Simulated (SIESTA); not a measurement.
TlCl under changes of volume

One of the cells (28.179 Å³/atom); the others are scaled copies at fixed shape and fractional positions:

```xyz
2
Lattice="3.8340 0.0000 0.0000 0.0000 3.8340 0.0000 0.0000 0.0000 3.8340" Properties=species:S:1:pos:R:3 pbc="T T T"
Tl    0.0000    0.0000    0.0000
Cl    1.9170    1.9170    1.9170
```

| Quantity | Value |
| --- | --- |
| Program | SIESTA 5.4.2 |
| Functional | PBEsol |
| Potentials or basis | PseudoDojo 0.4 standard (PBEsol files) |
| Basis | DZP (energy shift 0.003 Ry; two zetas on semicore shells) |
| Grid cutoff | 800 Ry |
| Energy shift | 0.003 Ry |
| k mesh | 7 × 7 × 7 |
| Occupations | fermi-dirac, width 0.05 eV |
| Spin | no spin polarisation |

```csv
volume (Å³/atom),energy over the lowest point (meV/atom),pressure (GPa),gap on the mesh (eV)
26.488,0.00,0.2,2.35
27.052,0.30,-0.4,2.38
27.615,2.58,-0.9,2.41
28.179,?,?,?
28.743,12.25,-1.8,2.45
29.306,19.24,-2.2,2.48
29.870,27.47,-2.5,2.50
```

Task: What does the run at 28.179 Å³/atom give?

Result: Energy over the lowest point 6.64 meV/atom; pressure -1.4 GPa; gap on the mesh 2.43 eV.

Worked out: A Birch-Murnaghan fit of order 3 (a polynomial in V^(-2/3)) to the other rows has its minimum at 26.69 Å³/atom with B0 = V·E''(V) = 29 GPa and B' = 4.7. It gives 6.63 meV/atom at 28.179 Å³/atom, against the run's 6.64, and -dE/dV = -1.4 GPa, against -1.4. A straight line through the other rows of the gap, of slope 1.23 eV per unit of ln V (its deformation potential), gives 2.43 eV, against the run's 2.43.

Energies are extrapolated to zero smearing.

Caveats: spin-orbit coupling is left out, which as a rule narrows the gap of such compounds by several tenths of an eV; an odd mesh through Γ misses points on the zone boundary, where band edges often lie; the basis of atomic orbitals isn't converged, which shifts pressures, moduli and gaps.

Run times: 7 timed runs behind this (PBEsol single point; inputs of 2 atoms) needed 56 to 73 s of wall time each (median 67 s), on one thread of Arm Neoverse V1. Launch command of the longest: `siesta TlCl.fdf > TlCl.out 2>&1`. The hosts were shared with other jobs, which can slow a run.
